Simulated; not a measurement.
## LuTe (P-6m2): energy against the cell's spin moment

The source of the geometry is a structure from the Materials Project; atoms and cell stay fixed.

The runs share LDA, 10×10×8 k mesh, Fermi–Dirac smearing of 0.08 eV. PAW means the program on its default frozen-core files; LAPW is all-electron LAPW. Site moments are integrated in spheres about the atoms, whose radii differ between the methods.

The reference run was typed so:

```yaml
crystal:
  lattice:
    - [4.005174693, 0.0, 0.0]
    - [-2.0025873465, 3.4685830307, 0.0]
    - [0.0, 0.0, 3.96829586]
  atoms:
    - { symbol: Lu, position: [0.0, 0.0, 0.5], spin: 1.0 }
    - { symbol: Te, position: [0.6666666667, 0.3333333333, 0.0] }
magnetization:
  spin_polarized: true
kpoints:
  mp_grid: { grid: [10, 10, 8] }
scf:
  occupations: { method: fermi_dirac, width: 0.08 }
  lower_state_search: "off"
hamiltonian:
  xc: lda
  pseudopotentials: { kind: paw }
output:
  forces: true
  stress: true
  eigenvalues: true
  populations: true
  dos: { projected: true, de: 0.1, e_range: [-8, 5] }
  write_density: true
  write_potential: true
  elf: true
  volumetric_format: npy
```

Command: `dft run input.yaml --threads 1 --pin off --max-ram 3072MiB --backend cpu --events-out ev --progress --plain --runs-dir out`

The input for «total moment held at 0.2 μB» by PAW differs from it in these lines, output keys apart:

```diff
-    - { symbol: Lu, position: [0.0, 0.0, 0.5], spin: 1.0 }
+    - { symbol: Lu, position: [0.0, 0.0, 0.5], spin: 0.2 }
+  initial_magnetization: 0.2
+  spin_locking: { lock_magnetization: hard }
```

The input for «total moment held at 1 μB» by LAPW differs from it in these lines, output keys apart:

```diff
+  initial_magnetization: 1.0
+  spin_locking: { lock_magnetization: hard }
-  pseudopotentials: { kind: paw }
+  pseudopotentials: { kind: all_electron, lapw: { basis_error: 0.001 } }
```

The total moment M of the cell is held by giving each spin its own Fermi level. Half their difference over μB is the field that would hold M, so μB·B = dF/dM. Energies count from each method's free run. The held moment starts spread evenly over Lu1.

Question: Does the cell keep a net moment when the moments are free, and how does its energy change with a held moment?

Answer: The free run has no net moment (M = 0.00 μB). 
```tsv
M (μB/cell)	ΔF PAW (meV/cell)	ΔF LAPW (meV/cell)	B, PAW (T)	largest site moment, PAW (μB)	pressure, PAW (GPa)
0.00	0.0	0.0	–	0.00	-4.4
0.10	+0.7	–	+236	0.04	-4.4
0.20	+2.8	+2.8	+507	0.07	-4.4
0.35	+9.4	–	+1038	0.13	-4.4
0.50	+21.3	+21.3	+1736	0.18	-4.3
0.75	+59.7	–	+3873	0.28	-4.3
1.00	+165.0	+165.1	+18082	0.38	-4.0
1.40	+801.5	+801.5	+30628	0.49	-3.3
```

Question: The unpolarised density of states at the Fermi level, averaged over the smearing, is 2.30 states/eV per cell. What Stoner enhancement follows from the smallest held moment?

Answer: S = M/(μB·B·N) = 0.10/(0.0137 eV × 2.30/eV) ≈ 3.2, so I·N/2 ≈ 0.68; the Stoner criterion for ferromagnetism asks for 1. On this mesh S is a rough figure.

Question: Check μB·B = dF/dM between M = 0.75 and 1.00 μB with the PAW numbers.

Answer: ΔF/ΔM = +105.4 meV / 0.25 = +421.6 meV per μB, which is +7283 T with μB = 0.05788 meV/T. The mean of the two holding fields is +10977 T. The slope equals the mean of B over the step, so the two agree where B(M) is nearly straight between its ends; here they part, since B(M) bends or the state changes within the step.

Separate runs put a uniform field on the spins (g = 2):

```csv
field (T),M PAW (μB/cell),M LAPW (μB/cell)
500,0.198,0.198
1000,0.341,0.341
```

The PAW files were made with PBE; the program remakes their cores once for the run's functional and then keeps them frozen. The runs typed with the search for lower states off end where their start leads. Spin–orbit coupling is left out although heavy atoms are present. The magnetic state is the one that this cell and start allow. It needn't be the compound's measured order, which may need a larger cell or be absent.

Cost: 20 timed runs behind this (inputs of 2 atoms) needed 12 s to 2.6 min of wall time each (median 40 s), on one thread of Arm Neoverse V2. The hosts were shared, so the times are rough. The program was a development build.
